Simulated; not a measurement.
SmAg (Pm-3m): spin–orbit coupling, moments along [001]

Level of theory: DFT, PBE, PAW with the program's default frozen-core files, fully relativistic files with spin-orbit coupling.

Command: `dft run input.yaml --threads 4 --pin off --max-ram 8192MiB --backend cpu --events-out ev --progress --plain --runs-dir out`

```yaml
crystal:
  lattice:
    - [3.673, 0.0, 0.0]
    - [0.0, 3.673, 0.0]
    - [0.0, 0.0, 3.673]
  atoms:
    - { symbol: Sm, position: [0.5, 0.5, 0.5], spin: 5.7, spin_axis: [0.0, 0.0, 1.0] }
    - { symbol: Ag, position: [0.0, 0.0, 0.0] }
magnetization:
  noncollinear: true
  spin_orbit: true
kpoints:
  mp_grid: { grid: [7, 7, 7] }
scf:
  occupations: { method: fermi_dirac, width: 0.025 }
  convergence: { dr2_threshold: 1.0e-09 }
  max_iter: 120
hamiltonian:
  xc: pbe
  pseudopotentials: { kind: paw_fr }
output:
  eigenvalues: false
  hubbard: { sites: [{ species: Sm, l: f }, { species: Ag, l: d }] }
```

Output:

```
settings of this run that can trade accuracy for cost: output.eigenvalues: false. Do not mix this run's numbers with those of runs without the same settings; the input reference describes each key
Sm: projections on atomic orbitals take those of the free atom [Kr 4d10] 4f6 5s2 5p6 5d0 6s2, of charge +0.00 (hamiltonian.pseudopotentials.projection_atoms); the dataset's partial waves leave at most 1.0e-3 of an orbital's norm unspanned inside its sphere
band count auto-derived: 50 (N_el = 35.0; filled up to band 35; 44 by the electrons, moments and atoms)
Engine: dft
Pseudopotentials: kind: paw_fr
Pseudopotential: Sm, paw_fr, valence charge 16, recommended cutoff 420 eV (normal), Sm.paw#standard-fr
Pseudopotential: Ag, paw_fr, valence charge 19, recommended cutoff 420 eV (normal), Ag.paw#standard-fr
Functional definition: PBE
  parameter kappa = 0.804
  parameter beta = 0.06672455060314922
  exchange = pbe_x(kappa = kappa, mu = beta*pi^2/3)
  correlation = pbe_c(beta = beta)
Crystal: 2 atoms, lattice volume = 49.552 Å³
Basis set: ecut = 420 eV, 949 PW (Γ)
Bands: 50, of which v1, the nominal top of the filled ones, is band 35 counted from 1 (34 counted from 0)
Symmetry: 8 space group operations + 8 with time reversal
Magnetic group: BNS 123.345 (UNI 1005), of the structure as read, at distance tolerance 3.7e-5 Å
k-points: 40 of 343 (time reversal used)
Projection manifold: j_resolved (fully-relativistic pseudo-atomic orbitals)
Non-local potential: Sm, projectors of the file, l = 0: 3, l = 1: 4, l = 2: 4, l = 3: 6
Non-local potential: Ag, projectors of the file, l = 0: 3, l = 1: 4, l = 2: 4, l = 3: 2
PAW form: soft (Blöchl's): semilocal exchange-correlation on the pseudo side does not see the compensation charge
PAW one-centre angular grid: Sm, 590 points (default); XC on 64 Gauss nodes
PAW one-centre angular grid: Ag, 590 points (default); XC on 96 Gauss nodes
Initial density: superposition of atomic densities (chi_scale 0.1, normalization cell, long waves kept (reshape's long-wave potential 0.00 eV rms))
Starting moments: Σ|m| = 5.7 μB on 1 of 2 sites
Initial wavefunctions: pseudopotential atomic-orbital guess
Functional: x = pbe(κ = 0.804, μ = 0.2195149727645171), c = pbe(β = 0.06672455060314922)
SCF iter   1: F=—  HF=-15859.756846 eV  |F-HF|=—  |Δ(HF+E_count)|=         —  Δρ=3.62e-1  dr2=4.24e1  dr2_m=1.49e1  ethr=3.10e-3  |M|=6.40e0 ∫|m|=6.65e0 μB  |m|>n=0.0e0 m-floor=0.0e0 τ_xc=0.0e0 mc-row=0.0e0  β_m=0.30  ⟨swp⟩=5.9  Hψ=8806  notcnv=0  defer=4
Mixer restart at iter 1: flushing history
preconditioner: auto → Kerker (q_TF=auto, 2.575 Å⁻¹)  [metal: Δε(μ)=0.006 eV  Ē_g=7.644 eV  σ=0.025 eV  W_gap=0.06  n_scr=18 (ndim 8)  ℏωp=26.4 eV  f_vac=0.000  D(μ)=13.16/eV (n_scr^D=256)]
[...]
  site 0: m = (-0.0000, -0.0000, +5.5903) μB, |m| = 5.5903 μB  (R = 1.31 Å)
  site 1: m = (+0.0000, -0.0000, +0.0204) μB, |m| = 0.0204 μB  (R = 1.31 Å)
Free energy (F): -15846.513617 eV
Harris-Foulkes:  -15846.513617 eV  (|F-HF|=6.88e-10)
Internal energy: -15846.489563 eV  (E = F + TS)
E sigma→0 (E₀):  -15846.501590 eV
Entropy (-TS):   -0.024054 eV (-12.027 meV/atom)
Fermi energy:    14.122869 eV
--- Per-component energies (eV) ---
  E_band       = -273.721762
  E_kinetic    = 863.298661
  E_local      = -4044.990336  (includes V_loc(G=0)·N_el)
  E_nonlocal   = 479.414953
  E_hartree    = 1742.263957
  E_xc         = -361.904330
  E_vxc        = -428.521020  (∫ρ·V_xc dr)
  E_paw        = -10137.268528  (= ΣΔE_a)
  E_vpaw       = -627.453307  (= ΣTr[D̂ρ^β])
  E_aug_tail   = 0.000303  (compensation charges beyond the density's cutoff)
  E_ewald      = -4387.304242
  E_smearing   = -0.024054  (= −TS)
  E_closure    = 0.000000  (closes the sum)
  Σ components = -15846.513617   (vs F -15846.513617, Δ=0.00e0)
--- Occupation matrices: 2 shells (Löwdin-built; ε = 2.00e-2, provisional) ---
  Sm0 f_4F: site group Oh (m-3m)
  Sm0 f_4F spinor Tr n = 5.7455  λ = 0.004 0.004 0.004 0.006 0.006 0.006 0.006 0.473 0.584 0.709 0.979 0.985 0.989 0.993  [7× z3 0.14 (T1u 0.43) G3/2u(0.56) | x(x2-3y2) 0.35 (T2u 0.90) G3/2u(0.92) | xz2 0.46 (T2u 0.86) E5/2u(0.61) | z(x2-y2) 0.91 (T2u 0.91) G3/2u(0.62) | 4× z3 0.25 (T1u 0.69) G3/2u(0.53)]
  Ag1 d_4D: site group Oh (m-3m)
  Ag1 d_4D spinor Tr n = 9.7172  λ = 0.967 0.967 0.967 0.969 0.970 0.971 0.974 0.975 0.978 0.978  [10× z2 0.20 (T2g 0.60) G3/2g(0.80)]
  Tr n, λ and their labels are of the run-group-symmetrised matrices; stabiliser: 16 of 96 elements of G0×{1,Θ} (closed), max defect 3.7e-15 at τ = 4.2e-3
settings of this run that can trade accuracy for cost: output.eigenvalues: false. Do not mix this run's numbers with those of runs without the same settings; the input reference describes each key
```

Site moments (μB): Sm1 (0.00, 0.00, 5.59); Ag2 (0.00, 0.00, 0.02). Cell moment 5.80 μB.

Without U a semilocal functional puts the f levels too near the Fermi level, which can change moments and the order of magnetic states; site and cell moments are spin moments. With open f shells a run can end in a state that isn't the lowest. The state reached may lie above the lowest one, so it isn't offered as the ground state. None of this fixes the real material's magnetic order: only patterns that fit the cell were computed, at zero temperature, with a functional that can overstate moments.

It took 19 s on 4 threads of AMD EPYC 7R13 Processor (Zen 3), with other jobs on the host, peak memory 0.69 GiB.
